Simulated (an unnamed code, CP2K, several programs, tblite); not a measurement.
Energy against volume for a 6-atom cell of RuP2 (Pnnm) from a materials database, at fixed shape and fractional coordinates, computed by several methods (PBE and r2SCAN, where shown, with plane waves in the unnamed code); the cell shown is that of r2SCAN. With free coordinates or axes held, a curve is too stiff, and on another method's shape its minimum isn't the method's own volume. Space group Pnnm (No. 58), orthorhombic; conventional cell a = 5.117 Å, b = 5.902 Å, c = 2.896 Å, 14.58 Å³ an atom. Around P lie 1 P at 2.24 Å and 3 Ru at 2.36–2.37 Å; around Ru lie 6 P at 2.36–2.37 Å. Calculated for a static, non-magnetic cell. Energies count from each curve's lowest point; fits are third-order Birch-Murnaghan.

```cif
data_structure
_symmetry_space_group_name_H-M 'Pnnm'
_symmetry_Int_Tables_number 58
_cell_length_a 5.1167
_cell_length_b 5.9023
_cell_length_c 2.8961
_cell_angle_alpha 90.000
_cell_angle_beta 90.000
_cell_angle_gamma 90.000
_cell_volume 87.46
loop_
_atom_site_label
_atom_site_type_symbol
_atom_site_symmetry_multiplicity
_atom_site_Wyckoff_symbol
_atom_site_fract_x
_atom_site_fract_y
_atom_site_fract_z
_atom_site_occupancy
P1 P 4 g 0.33716 0.87354 0.50000 1
Ru1 Ru 2 a 0.50000 0.50000 0.50000 1
```

**Question.** GFN1-xTB (tblite), on the shape of the cell shown, as a cluster of 72 atoms at the zone centre, gives

| V (Å³/atom) | E (meV/atom) |
| --- | --- |
| 12.828 | 146.72 |
| 13.703 | 31.73 |
| 14.577 | 0.00 |
| 15.452 | 25.01 |
| 16.327 | 89.07 |

What equilibrium volume and bulk modulus follow?

**Answer.** V₀ = 14.57 Å³ an atom and B₀ = 172 GPa.

PBE, on the shape of its own relaxed cell:

| V (Å³/atom) | E (meV/atom) |
| --- | --- |
| 13.830 | 36.12 |
| 14.272 | 8.49 |
| 14.713 | 0.00 |
| 15.154 | 7.65 |
| 15.596 | 28.92 |

V₀ = 14.71 Å³ an atom and B₀ = 195 GPa.

light PBE (260 eV, its own mesh), on the shape of the cell shown:
```tsv
V (Å³/atom)	E (meV/atom)
13.411	92.11
13.994	28.49
14.577	0.00
15.160	12.54
15.744	47.98
16.327	99.20
```
The points scatter about a smooth fit, as a low cutoff and a light mesh can make them, so no fit is quoted.

**Question.** GFN2-xTB (tblite), on the shape of the cell shown, as a cluster of 72 atoms at the zone centre, gives
```csv
V (Å³/atom),E (meV/atom)
12.828,129.68
13.703,32.00
14.577,0.00
15.452,13.60
16.327,59.93
```
What equilibrium volume and bulk modulus follow?

**Answer.** V₀ = 14.71 Å³ an atom and B₀ = 133 GPa.

**Question.** PBE/DZVP (CP2K), on the shape of the cell shown, gives
```tsv
V (Å³/atom)	E (meV/atom)
12.828	203.97
13.703	54.50
14.577	0.00
15.452	13.66
16.327	76.17
```
What equilibrium volume and bulk modulus follow?

**Answer.** V₀ = 14.80 Å³ an atom and B₀ = 192 GPa.

Wall-clock times, where recorded: PBE single point in the unnamed code (11 runs, 6 atoms), 0.59 to 3.4 s each on 2 threads. They ran on Arm Neoverse V2. The times give a sense of scale. The hosts were shared, and the unnamed code was a development build.
